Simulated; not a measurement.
Runs of the program on SnAs. It takes space group Fm-3m (No. 225, cubic). Conventional cell: a = 5.681 Å, b = 5.681 Å, c = 5.681 Å, α = 90.00°, β = 90.00°, γ = 90.00°. Around Sn (site symmetry m-3m) lie 6 As at 2.84 Å. Around As (site symmetry m-3m) lie 6 Sn at 2.84 Å.

```tsv
task	level	potentials or basis	cell	k mesh	cutoff (eV)	smearing	basis error allowed	gap on the mesh (eV)	pressure (GPa)
relaxation of cell and atoms	RPBE+D3(BJ)	all-electron LAPW, scalar-relativistic	relaxed	8 × 8 × 8	-	fermi-dirac 0.05 eV	0.001 eV/atom	-	0.0
phonons	LDA	all-electron LAPW, scalar-relativistic	as given	6 × 6 × 6	247	fermi-dirac 0.05 eV	0.001 eV/atom	none	-
single point	RPBE	all-electron LAPW, scalar-relativistic	as given	8 × 8 × 8	227	gaussian 0.02 eV	0.001 eV/atom	none	(a)
band structure	PBEsol	all-electron LAPW, scalar-relativistic	as given	6 × 6 × 6	228	fermi-dirac 0.05 eV	0.001 eV/atom	-	1.1
band structure	PBEsol	all-electron LAPW, non-relativistic	as given	8 × 8 × 8	227	fermi-dirac 0.05 eV	0.001 eV/atom	-	1.6
single point	PBEsol	all-electron LAPW, scalar-relativistic	atoms moved at random, drawn with an rms of 0.05 Å	8 × 8 × 8	234	fermi-dirac 0.05 eV	0.001 eV/atom	none	1.4
single point	PBEsol	all-electron LAPW, scalar-relativistic	as given	8 × 8 × 8	228	fermi-dirac 0.05 eV	0.001 eV/atom	none	1.4
```

Alike in all rows: no spin polarisation.

Task: Fill in the values left out.

Result: (a) 6.6.

Caveats: the k mesh is thin for a metal, which can move the energy by tens of meV per atom (some runs); spin-orbit coupling is left out, which moves the levels of the heavy elements (some runs); a metal's response needs a denser mesh (some runs); relativity is left out, which matters for the heavier elements (some runs).

A k mesh can miss the band edges, and the runs leave out spin-orbit coupling on As, Sn.

A gap of «none» marks a metal or a gap under the smearing width.

Runs at the PBE level aren't shown here.

Wall-clock times: RPBE single point (2 atoms), 8.1 s; PBEsol band structure (2 runs, 2 atoms), 7.4 to 12 s each; RPBE+D3(BJ) cell relaxation (2 atoms), 21 s; LDA phonon run, 30 s; PBEsol single point (2 runs, 2 atoms), 8.4 s to 1.7 min each. They ran on one thread of Arm Neoverse V1 or Arm Neoverse V2. Launch command: `dft run input.yaml --threads 1 --pin off --max-ram 3072MiB --backend cpu --events-out ev --progress --plain --runs-dir out`. This isn't a like-for-like benchmark. The hosts were shared, so the times are rough. The program was a development build.
